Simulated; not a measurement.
# Calculated ¹⁷O NMR of the central transition for RbTlP₂H₄O₈

Cell: a Materials Project structure (computed, not necessarily an observed phase).

```cif
data_structure
_symmetry_space_group_name_H-M 'P 1'
_symmetry_Int_Tables_number 1
_cell_length_a 6.5687
_cell_length_b 4.6068
_cell_length_c 14.5031
_cell_angle_alpha 90.000
_cell_angle_beta 91.819
_cell_angle_gamma 90.000
_cell_volume 438.65
loop_
_atom_site_label
_atom_site_type_symbol
_atom_site_fract_x
_atom_site_fract_y
_atom_site_fract_z
_atom_site_occupancy
Rb1 Rb 0.73868 0.00967 0.12179 1
Rb2 Rb 0.26132 0.50967 0.87821 1
Tl3 Tl 0.26161 0.99718 0.38316 1
Tl4 Tl 0.73839 0.49718 0.61684 1
H5 H 0.75780 0.98470 0.43135 1
H6 H 0.24220 0.48470 0.56865 1
H7 H 0.24213 0.01303 0.07035 1
H8 H 0.75787 0.51303 0.92965 1
H9 H 0.00323 0.50035 0.24869 1
H10 H 0.99677 0.00035 0.75131 1
H11 H 0.49720 0.49829 0.24915 1
H12 H 0.50280 0.99829 0.75085 1
P13 P 0.75809 0.52243 0.37189 1
P14 P 0.24191 0.02243 0.62811 1
P15 P 0.24205 0.47691 0.12849 1
P16 P 0.75795 0.97691 0.87151 1
O17 O 0.60528 0.65559 0.29948 1
O18 O 0.39472 0.15559 0.70052 1
O19 O 0.39810 0.34541 0.20004 1
O20 O 0.60190 0.84541 0.79996 1
O21 O 0.95192 0.40805 0.32490 1
O22 O 0.04808 0.90805 0.67510 1
O23 O 0.04705 0.58673 0.17611 1
O24 O 0.95295 0.08673 0.82389 1
O25 O 0.82667 0.78070 0.43922 1
O26 O 0.17333 0.28070 0.56078 1
O27 O 0.17374 0.21845 0.06228 1
O28 O 0.82627 0.71845 0.93772 1
O29 O 0.66599 0.28088 0.43034 1
O30 O 0.33401 0.78088 0.56966 1
O31 O 0.33132 0.72163 0.07121 1
O32 O 0.66868 0.22163 0.92879 1
```

Atoms are numbered from 1 in the order listed; like atoms form one site, named after its first atom.

All values are calculated (DFT, PBE, plane waves and PAW, scalar-relativistic, 420 eV cutoff, Γ-centred 4×5×2 k-points, Fermi–Dirac smearing 0.02 eV), not measured.

¹⁷O has I = 5/2 and Q = -25.58 mb (Pyykkö 2018); at 7.05 T its Larmor frequency is ν₀ = 40.7 MHz. Only the quadrupole interaction is simulated: positions count from each site's isotropic chemical shift, and shift anisotropy, dipolar and J coupling are left out.

(1) What does the ¹⁷O spectrum (static powder) show for each site?

## Answers

(1) 

```tsv
site	first shell	C_Q (MHz)	η	P_Q (MHz)	δ_QIS (ppm)	breadth (kHz)
O17	1 H at 1.24 Å, 1 P at 1.56 Å, angle 121°; also 1 Tl at 3.04 Å, 1 Rb at 3.20 Å	-5.80	0.43	5.98	-130	35.9
O19	1 H at 1.18 Å, 1 P at 1.56 Å, angle 121°; also 1 Rb at 2.97 Å, 1 Tl at 3.25 Å	-6.01	0.48	6.24	-141	39.7
O21	1 H at 1.24 Å, 1 P at 1.56 Å, angle 122°; also 1 Tl at 2.89 Å	-5.84	0.42	6.01	-131	36.2
O23	1 H at 1.17 Å, 1 P at 1.56 Å, angle 121°; also 1 Rb at 2.90 Å	-6.15	0.48	6.38	-147	41.5
O25	1 H at 1.05 Å, 1 P at 1.60 Å, angle 119°; also 2 Tl at 2.96–3.16 Å	-6.95	0.62	7.39	-198	58.0
O27	1 H at 1.05 Å, 1 P at 1.59 Å, angle 120°; also 2 Rb at 3.06–3.16 Å	-7.05	0.63	7.50	-204	59.9
O29	1 P at 1.53 Å; also 1 H at 1.49 Å, 2 Tl at 2.91–3.02 Å	-5.23	0.05	5.23	-99.0	21.9
O31	1 P at 1.53 Å; also 1 H at 1.46 Å, 2 Rb at 2.99–3.06 Å	-5.41	0.17	5.43	-107	25.8
```

δ_QIS = −(ν_Q²/30ν₀²)[I(I+1) − 3/4](1 + η²/3) × 10⁶ ppm with ν_Q = 3|C_Q|/[2I(2I−1)]; it falls as 1/B₀² in ppm, and the breadth as 1/B₀ in kHz.

At O25 and O27 V_zz runs parallel to the line that joins its two neighbours (within 5°) in each case. At O29 and O31 V_zz points along its bond to P (within 7°) in each case. At O21 V_zz points along the longer of its two bonds, to P (within 12°).

A run of the calculation behind this (32 atoms in its input) took 66 s of wall time on one thread of Intel Xeon 6975P-C (Granite Rapids), with a peak memory of 1.1 GiB. Launch command: `dft run input.yaml --threads 1 --pin off --max-ram 2560MiB --backend cpu --events-out ev --progress --plain --runs-dir out`. The host was shared with other jobs. The program was a development build.
